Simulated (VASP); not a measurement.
The system is LaAg.

```
La Ag
1.0
     3.76000    0.00000    0.00000
     0.00000    3.76000    0.00000
     0.00000    0.00000    3.76000
La Ag
1 1
Cartesian
  1.8800 1.8800 1.8800
  0.0000 0.0000 0.0000
```

| Item | Value |
| --- | --- |
| Program | VASP 6.6.1 |
| Task | relaxation of cell and atoms |
| Functional | r2SCAN |
| Potentials or basis | VASP PAW PBE potentials, release 64 (La, Ag) |
| Cutoff | 600 eV |
| k mesh | 7 × 7 × 7 |
| Occupations | methfessel-paxton, width 0.1 eV |
| Spin | no spin polarisation |

At the start: pressure 2.4 GPa; volume 26.58 Å³/atom.

Task: Where does the relaxation end?

Result: Over 3 steps the energy falls by 8.4 meV/atom and the volume is 27.71 Å³/atom (+4.3 %); space group Pm-3m (No. 221, to 0.05 Å).

The path:
| step | energy change (eV) | largest force (eV/Å) | pressure (GPa) | volume (Å³) |
| --- | --- | --- | --- | --- |
| 1 | 0.0000 | 0.0000 | 2.44 | 53.16 |
| 2 | -0.0144 | 0.0000 | -0.87 | 56.33 |
| 3 | -0.0168 | 0.0000 | 0.01 | 55.43 |

Final structure:
```xyz
2
Lattice="3.8128 0.0000 0.0000 0.0000 3.8128 0.0000 0.0000 0.0000 3.8128" Properties=species:S:1:pos:R:3 pbc="T T T"
La    1.9064    1.9064    1.9064
Ag    0.0000    0.0000    0.0000
```

Caveat: the PAW data sets were made with another functional, which shifts forces and pressure a little.

Cost: the r2SCAN cell relaxation behind this (2 atoms in its input) took 1.7 min (wall time) on one MPI rank of AMD EPYC 9R45 (Zen 5). Command: `mpirun -np 1 vasp_std > vasp.out`. The host was shared with other jobs, which can slow a run.
